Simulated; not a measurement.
# SiO2 (Ama2): a series of runs

Aim: see how the results for SiO2 move with the level of theory and the settings. Levels: PBEsol+D3(BJ), PBE. Tasks: relaxation of cell and atoms, single point.

Program: an electronic-structure code. These are calculated values, not measurements. Logs are shortened: lines on timing, memory, paths and dates and some standing lists are left out, and cuts for length are marked.

**1. The structure**

It takes space group Ama2 (No. 40, orthorhombic). The conventional cell has a = 8.277 Å, b = 8.809 Å, c = 4.962 Å, α = 90.00°, β = 90.00°, γ = 90.00°. Si (site symmetry 1) is surrounded by 4 O at 1.61 Å. O (site symmetry 1) is surrounded by 2 Si at 1.61 Å. Around O (site symmetry 2) lie 2 Si at 1.61 Å. Around O (site symmetry m) lie 2 Si at 1.61 Å.

The cell comes from a database or a generator and needn't be the stable form of this composition.

**2. Relaxation of cell and atoms, PBEsol+D3(BJ)**

input.yaml

```yaml
crystal:
  lattice:
    - [8.27706003, 0.0, 0.0]
    - [0.0, 4.40433797, 2.4810154021]
    - [0.0, -4.40433797, 2.4810154021]
  atoms:
    - { symbol: Si, position: [0.06267094, 0.65976343, 0.33132652] }
    - { symbol: Si, position: [0.56267094, 0.33132652, 0.65976343] }
    - { symbol: Si, position: [0.43732906, 0.65976343, 0.33132652] }
    - { symbol: Si, position: [0.93732906, 0.33132652, 0.65976343] }
    - { symbol: O, position: [0.95668027, 0.96807212, 0.53467447] }
    - { symbol: O, position: [0.5, 0.39658322, 0.39658322] }
    - { symbol: O, position: [0.04331973, 0.53467447, 0.96807212] }
    - { symbol: O, position: [0.75, 0.42638748, 0.73876801] }
    - { symbol: O, position: [0.45668027, 0.53467447, 0.96807212] }
    - { symbol: O, position: [0.25, 0.73876801, 0.42638748] }
    - { symbol: O, position: [0.54331973, 0.96807212, 0.53467447] }
    - { symbol: O, position: [0.0, 0.39658322, 0.39658322] }
hamiltonian:
  xc: pbesol
  pseudopotentials: { kind: paw }
  dispersion: d3bj
kpoints:
  mp_grid: { grid: [4, 6, 6] }
scf:
  occupations: { method: fermi_dirac, width: 0.05 }
output:
  forces: true
  stress: true
  eigenvalues: true
  write_density: true
  write_potential: true
  elf: true
  volumetric_format: npy
relax:
  f_tol: 0.01
  max_steps: 40
  cell: { stress_tol: 0.05 }
```

Potentials or basis: built-in PAW.

The run is started by

```sh
$ dft run input.yaml --threads 4 --pin off --max-ram 11264MiB --backend cpu --events-out ev --progress --plain --runs-dir out
```

What it wrote:

```text
Warning: RAYON_NUM_THREADS=4 ignored (pool sized by the plan → 4); use --threads N
Engine: dft, aarch64-unknown-linux-gnu
Pseudopotentials: kind: paw
Pseudopotential: Si, paw, valence charge 4, recommended cutoff 420 eV (normal), Si.paw
Pseudopotential: O, paw, valence charge 6, recommended cutoff 420 eV (normal), O.paw
Functional definition: PBEsol
  exchange = pbesol_x
  correlation = pbesol_c
Crystal: 12 atoms, lattice volume = 180.891 Å³
Basis set: ecut = 420 eV, 3541 PW (Γ), exchange–correlation on 120×72×72 points (8 copies of the dense FFT grid, shifted against one another)
Bands: 44, of which v1, the nominal top of the filled ones, is band 32 counted from 1 (31 counted from 0)
Symmetry: 4 space group operations
Space group: Ama2 (ITA 40), of the structure as read, at distance tolerance 5.7e-5 Å
k-points: 39 of 144 (time reversal used)
Non-local potential: Si, projectors of the file, l = 0: 2, l = 1: 2, l = 2: 2
Non-local potential: O, projectors of the file, l = 0: 2, l = 1: 2, l = 2: 1
PAW form: soft (Blöchl's): semilocal exchange-correlation on the pseudo side does not see the compensation charge
PAW frozen core: Si, regenerated for the run's functional, and the local potential with it (the file was generated under x = pbe(κ = 0.804, μ = 0.2195149727645171), c = pbe(β = 0.06672455060314922))
PAW frozen core: O, regenerated for the run's functional, and the local potential with it (the file was generated under x = pbe(κ = 0.804, μ = 0.2195149727645171), c = pbe(β = 0.06672455060314922))
PAW one-centre angular grid: Si, 110 points (default); XC on 64 Gauss nodes
PAW one-centre angular grid: O, 110 points (default); XC on 64 Gauss nodes
Initial density: superposition of atomic densities (neutral atoms: chi_scale 0, normalization atom), corrected by the library's trained network
Initial wavefunctions: pseudopotential atomic-orbital guess
Functional: x = pbesol(κ = 0.804, μ = 0.12345679012345678), c = pbesol(β = 0.046)
SCF iter   1: F=—  HF=-6987.603885 eV  |F-HF|=—  |Δ(HF+E_count)|=         —  Δρ=1.03e-2  dr2=1.44e-1  ethr=1.77e-3  ⟨swp⟩=7.2  Hψ=9245  notcnv=0  defer=50
preconditioner: auto → Resta (q_TF=auto, 2.294 Å⁻¹)  ε∞=2.8  [insulator: Δε(μ)=5.652 eV  Ē_g=16.510 eV  σ=0.050 eV  W_gap=1.00  n_scr=36 (ndim 8)  ℏωp=22.1 eV  f_vac=0.257  D(μ)=0.00/eV (n_scr^D=0)  ε∞_Penn≈2.8]
SCF iter   2: F=—  HF=-6987.564995 eV  |F-HF|=—  |Δ(HF+E_count)|=   3.89e-2  Δρ=1.46e-3  dr2=1.22e-3  ethr=2.24e-4  ⟨swp⟩=2.5  Hψ=3297  notcnv=0  defer=188
[... 124 lines left out ...]
  E_smearing   = -0.000000  (= −TS)
  E_closure    = -0.000000  (closes the sum)
  Σ components = -6987.590802   (vs F -6987.590802, Δ=0.00e0)
--- Forces (eV/Å), atoms counted from 1 ---
  atom   1  Si    -0.00072941     0.00048262    -0.00086838
  atom   2  Si    -0.00072941    -0.00048262    -0.00086838
  atom   3  Si     0.00072941     0.00048262    -0.00086838
  atom   4  Si     0.00072941    -0.00048262    -0.00086838
  atom   5  O      0.00033436     0.00028010     0.00025744
  atom   6  O      0.00000000     0.00000000     0.00060804
  atom   7  O     -0.00033436    -0.00028010     0.00025744
  atom   8  O     -0.00000000     0.00040675     0.00061221
  atom   9  O      0.00033436    -0.00028010     0.00025744
  atom  10  O      0.00000000    -0.00040675     0.00061221
  atom  11  O     -0.00033436     0.00028010     0.00025744
  atom  12  O     -0.00000000     0.00000000     0.00060804
  max |Σ_I F_I| component: 3.27e-6 eV/Å
--- Stress (GPa, compression-positive) ---
       -0.015569       0.000000       0.000000
        0.000000      -0.022599      -0.000000
        0.000000      -0.000000      -0.027901
  P = ⅓ Tr σ = -0.0220 GPa (-0.220 kbar)
--- Band table (eV; the first three rows and the last of 39) ---
  k-point 0: bands = ["-18.2545", "-17.8065", "-16.8034", "-16.1635", "-16.1613", "-16.1160", "-16.0869", "-16.0842", "-8.2146", "-7.1955", "-5.1296", "-4.6927", "-4.5478", "-4.4156", "-4.2672", "-4.0756", "-2.0108", "-1.8769", "-1.3544", "-1.2624", "-0.9349", "-0.7754", "-0.6966", "-0.6506", "-0.6258", "-0.6114", "-0.0006", "0.1238", "0.3266", "0.5141", "0.7690", "0.9151", "6.7170", "8.9978", "9.7773", "9.9322", "10.0574", "11.1174", "11.2492", "11.5993", "11.8167", "12.1515", "12.4597", "12.6533"]
  k-point 1: bands = ["-18.1780", "-17.7244", "-16.8943", "-16.2357", "-16.1717", "-16.1662", "-16.1006", "-16.0962", "-8.0324", "-7.0236", "-5.3816", "-4.7597", "-4.5132", "-4.3805", "-4.1547", "-3.9693", "-2.0647", "-1.8903", "-1.3667", "-1.3201", "-0.9900", "-0.9244", "-0.7734", "-0.6448", "-0.6176", "-0.4618", "-0.0628", "0.0898", "0.2808", "0.5455", "0.7041", "0.8788", "7.1112", "9.2963", "9.8798", "10.0432", "10.2007", "10.9592", "11.1559", "11.1694", "12.0591", "12.1181", "12.4578", "12.5283"]
  k-point 2: bands = ["-17.9741", "-17.5050", "-17.1354", "-16.5396", "-16.1816", "-16.1723", "-16.1201", "-16.1156", "-7.5788", "-6.6080", "-5.8999", "-4.9952", "-4.4191", "-4.2676", "-3.9463", "-3.8217", "-2.1577", "-1.9135", "-1.5115", "-1.4734", "-1.3408", "-0.9337", "-0.8510", "-0.5759", "-0.4988", "-0.3620", "-0.1747", "0.1828", "0.1899", "0.5370", "0.5395", "0.7927", "8.0623", "9.9480", "10.0398", "10.2604", "10.4349", "10.6717", "10.9976", "11.0243", "11.5740", "11.6967", "12.2923", "12.3855"]
  k-point 38: bands = ["-17.6509", "-17.6509", "-16.9523", "-16.9523", "-16.1646", "-16.1646", "-16.1621", "-16.1621", "-6.9439", "-6.9439", "-5.3329", "-5.3329", "-4.1600", "-4.1600", "-4.0357", "-4.0357", "-1.8793", "-1.8793", "-1.3971", "-1.3971", "-1.3795", "-1.3795", "-0.9267", "-0.9267", "-0.7302", "-0.7302", "-0.1280", "-0.1280", "0.4446", "0.4446", "0.6715", "0.6715", "9.3253", "9.3253", "9.8892", "9.8892", "10.4019", "10.4019", "11.0565", "11.0565", "11.8298", "11.8298", "12.5325", "12.5325"]
--- Relaxed structure (7 steps of the walk, 7 accepted, 2 SCFs on fresh bases) ---
  F+E_penalty+E_count = -6987.59080160 eV   max|allowed force component| = 8.681e-4 eV/Å   (the final SCF, on the basis selected at the relaxed cell)
  cell:  # Å, volume = 176.0107 Å³
    - [8.23277301264242, -1.9378369246425682e-34, -1.5906312391154507e-83]
    - [-1.0311497942429799e-34, 4.359593708852128, 2.4519798693448025]
    - [1.0311497942429799e-34, -4.359593708852128, 2.4519798693448025]
  atoms:
    - { symbol: Si, position: [0.06282971991787104, 0.6592531988178006, 0.33163265094041816] }
    - { symbol: Si, position: [0.5628297199178708, 0.33163265094041816, 0.6592531988178006] }
    - { symbol: Si, position: [0.4371702800821289, 0.6592531988178006, 0.33163265094041816] }
    - { symbol: Si, position: [0.9371702800821292, 0.33163265094041816, 0.6592531988178006] }
    - { symbol: O, position: [0.9512687074871381, 0.9645258586879913, 0.543502904164887] }
    - { symbol: O, position: [0.5, 0.3800282460268358, 0.3800282460268358] }
    - { symbol: O, position: [0.04873129251286194, 0.543502904164887, 0.9645258586879913] }
    - { symbol: O, position: [0.75, 0.4401052826295847, 0.7480040100945496] }
    - { symbol: O, position: [0.45126870748713815, 0.543502904164887, 0.9645258586879913] }
    - { symbol: O, position: [0.25, 0.7480040100945496, 0.4401052826295847] }
    - { symbol: O, position: [0.548731292512862, 0.9645258586879913, 0.543502904164887] }
    - { symbol: O, position: [6.549440070241369e-21, 0.3800282460268358, 0.3800282460268358] }
```

rho_z.tsv:

```text
# z_ang	rho[e/angstrom^3]
# format = dft-planar-average/11
# lattice	8.232773013	-0.000000000	-0.000000000
# lattice	-0.000000000	4.359593709	2.451979869
# lattice	0.000000000	-4.359593709	2.451979869
# sites	12
# site	14	0.517262823	1.428292479	2.429632156
# site	14	4.633649329	-1.428292479	2.429632156
# site	14	3.599123684	1.428292479	2.429632156
# site	14	7.715510190	-1.428292479	2.429632156
# site	8	7.831579343	1.835489024	3.697656169
# site	8	4.116386506	-0.000000000	1.863643218
# site	8	0.401193670	-1.835489024	3.697656169
# site	8	6.174579759	-1.342313355	2.913220068
# site	8	3.715192836	-1.835489024	3.697656169
# site	8	2.058193253	1.342313355	2.913220068
# site	8	4.517580176	1.835489024	3.697656169
# site	8	0.000000000	-0.000000000	1.863643218
0.000000	3.313991e-1
0.138940	2.802400e-1
0.277879	2.229673e-1
0.416819	1.732893e-1
0.555758	1.394827e-1
0.694698	1.217517e-1
[... 28 lines left out ...]
4.723947	3.658800e-1
4.862886	3.626656e-1
```

v_z.tsv:

```text
# z_ang	v_es[eV]	v_tot[eV]
# format = dft-planar-average/11
# xc	pbesol
# density_cutoff_ev	1680
# datasets	Si=:simpson_from_first_knot:soft:shift=-540422	O=:simpson_from_first_knot:soft:shift=-234619
# lattice	8.232773013	-0.000000000	-0.000000000
# lattice	-0.000000000	4.359593709	2.451979869
# lattice	0.000000000	-4.359593709	2.451979869
# sites	12
# site	14	0.517262823	1.428292479	2.429632156
# site	14	4.633649329	-1.428292479	2.429632156
# site	14	3.599123684	1.428292479	2.429632156
# site	14	7.715510190	-1.428292479	2.429632156
# site	8	7.831579343	1.835489024	3.697656169
# site	8	4.116386506	-0.000000000	1.863643218
# site	8	0.401193670	-1.835489024	3.697656169
# site	8	6.174579759	-1.342313355	2.913220068
# site	8	3.715192836	-1.835489024	3.697656169
# site	8	2.058193253	1.342313355	2.913220068
# site	8	4.517580176	1.835489024	3.697656169
# site	8	0.000000000	-0.000000000	1.863643218
0.000000	5.261536e0	-1.145879e0
0.138940	5.612548e0	-6.535763e-1
0.277879	5.995772e0	-1.448050e-1
0.416819	6.337705e0	3.070687e-1
0.555758	6.527077e0	5.286840e-1
0.694698	6.277081e0	2.155024e-1
[... 28 lines left out ...]
4.723947	4.945138e0	-1.861377e0
4.862886	5.028138e0	-1.593569e0
```

Wall time 91 s (4 threads of Arm Neoverse V1, shared host); peak memory 0.62 GiB.

What came out:

```yaml
Free_energy: -6987.5908 eV
Relaxed_volume: 14.67 Å³/atom
Relaxed_cell: a = 8.233 Å, b = 5.002 Å, c = 5.002 Å, α = 121.29°, β = 90.00°, γ = 90.00°
Space_group_after_relaxing_to_0.05_Å: Ama2 (No. 40)
Energy_gained_by_relaxing: 2.1 meV/atom
Ionic_steps: 9
Pressure_after_relaxing: 0.0 GPa
Band_gap_on_the_k_mesh: 5.80 eV, direct
```

Step by step:
| step | energy change (eV) | largest force (eV/Å) | volume (Å³) |
| --- | --- | --- | --- |
| 1 | 0.0000 | 0.1486 | 180.89 |
| 2 | -0.0032 | 0.1108 | 181.28 |
| 3 | -0.0078 | 0.0419 | 181.57 |
| 4 | -0.0263 | 0.0218 | 178.98 |
| 5 | -0.0354 | 0.0059 | 177.15 |
| 6 | -0.0239 | 0.0059 | 177.15 |
| 7 | -0.0292 | 0.0626 | 175.63 |
| 8 | -0.0285 | 0.0013 | 176.01 |
| 9 | -0.0248 | 0.0012 | 176.01 |

Final structure:
```
Si O
1.0
     8.23277    0.00000    0.00000
     0.00000    4.35959    2.45198
     0.00000   -4.35959    2.45198
Si O
4 8
Direct
  0.06283 0.65925 0.33163
  0.56283 0.33163 0.65925
  0.43717 0.65925 0.33163
  0.93717 0.33163 0.65925
  0.95127 0.96453 0.54350
  0.50000 0.38003 0.38003
  0.04873 0.54350 0.96453
  0.75000 0.44011 0.74800
  0.45127 0.54350 0.96453
  0.25000 0.74800 0.44011
  0.54873 0.96453 0.54350
  0.00000 0.38003 0.38003
```

Levels at points of the mesh, in eV from the valence-band top:
| k point | band 29 | band 30 | band 31 | band 32 | band 33 | band 34 | band 35 | band 36 |
| --- | --- | --- | --- | --- | --- | --- | --- | --- |
| (0.00, 0.00, 0.00) | -0.59 | -0.40 | -0.15 | 0.00 | 5.80 | 8.08 | 8.86 | 9.02 |
| (0.00, 0.00, -0.50) | -0.72 | -0.54 | -0.39 | -0.16 | 8.02 | 8.65 | 9.39 | 9.45 |
| (0.00, -0.50, -0.50) | -0.66 | -0.61 | -0.31 | -0.07 | 8.05 | 8.62 | 9.25 | 9.27 |
| (-0.50, 0.00, 0.00) | -0.45 | -0.45 | -0.09 | -0.09 | 6.68 | 6.68 | 9.05 | 9.05 |
| (-0.50, 0.00, -0.50) | -0.55 | -0.42 | -0.34 | -0.34 | 8.35 | 8.60 | 8.90 | 9.19 |
| (-0.50, -0.50, -0.50) | -0.47 | -0.47 | -0.24 | -0.24 | 8.41 | 8.41 | 8.97 | 8.97 |

Caveat: the plane-wave basis is chosen anew once the cell has moved, so the energies of steps on either side of that aren't comparable; the pressure holds a Pulay correction of +0.6 GPa for the finite cutoff; the PAW data sets come from PBE, with cores solved anew for the run's functional, which leaves a small shift of forces and pressure. A k mesh can miss the band edges.

[end of part 1 of 2]
